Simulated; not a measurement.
(111) slab cut from the bulk of ZnS, 15 Å of vacuum:

```yaml
crystal:
  lattice:
    - [3.84887, 0.00000, 0.00000]
    - [-1.92444, 3.33322, 0.00000]
    - [0.00000, 0.00000, 25.21342]
  atoms:
    - { symbol: S, position: [0.00000, 0.00000, 0.29746] }
    - { symbol: Zn, position: [0.33333, 0.66667, 0.32862] }
    - { symbol: S, position: [0.33333, 0.66667, 0.42210] }
    - { symbol: Zn, position: [0.66667, 0.33333, 0.45326] }
    - { symbol: S, position: [0.66667, 0.33333, 0.54674] }
    - { symbol: Zn, position: [0.00000, 0.00000, 0.57790] }
    - { symbol: S, position: [0.00000, 0.00000, 0.67138] }
    - { symbol: Zn, position: [0.33333, 0.66667, 0.70254] }
```

These are results of DFT PBE, scalar-relativistic, plane waves, PAW, not measurements. Settings: cutoff 420 eV, Γ-centred mesh 9×9×1 on the computed 8-atom cell, Gaussian smearing of 0.05 eV; no spin polarisation. A dipole correction removes the field between periodic images along c.

This base run converges in 15 iterations with a largest force of 0.935 eV/Å and a work function of 3.12 eV on the top face.

One setting at a time is then changed, some of them on purpose to poor values; changes count from the base run, energies are extrapolated to zero smearing, γ keeps the base's bulk energy, atoms stay where they are, and risky runs are capped at 50 to 100 iterations.

Q: What does each change do? isolated along c; no dipole correction, vacuum of 5 Å; at most 5 SCF iterations; the slab thickened to 12 atoms (same faces, atoms at the bulk's places); vacuum of 22 Å; cutoff 550 eV; k mesh 1×9×1; no dipole correction, vacuum of 15 Å.

A:
```
                                                                 change outcome SCF iterations  ΔE (meV/atom)  Δγ (J/m²)  Δφ top (eV) largest force (eV/Å) largest change of a force (eV/Å)
                                                       isolated along c converged with warnings              14            0.0      0.000         0.00                 0.935                             0.000
                                    no dipole correction, vacuum of 5 Å                converged              15          -37.9     -0.190                              1.173                             0.238
                                               at most 5 SCF iterations not converged               5
the slab thickened to 12 atoms (same faces, atoms at the bulk's places) converged with warnings              17          -79.3     +0.064        +0.22                 0.678
                                                         vacuum of 22 Å  converged with warnings              16            0.0      0.000         0.00                 0.935                             0.000
                                                          cutoff 550 eV                converged              16           -1.5                    0.00                 0.935                             0.001
                                                           k mesh 1×9×1  converged with warnings              16         +869.0     +4.341        +0.36                 1.012                             1.144
                                   no dipole correction, vacuum of 15 Å                converged              19           -6.3     -0.031                              0.989                             0.054
```

Cost: 9 runs of about 5.4 core-minutes in all, on Intel Xeon Platinum 8259CL (Skylake/Cascade Lake) (shared hosts).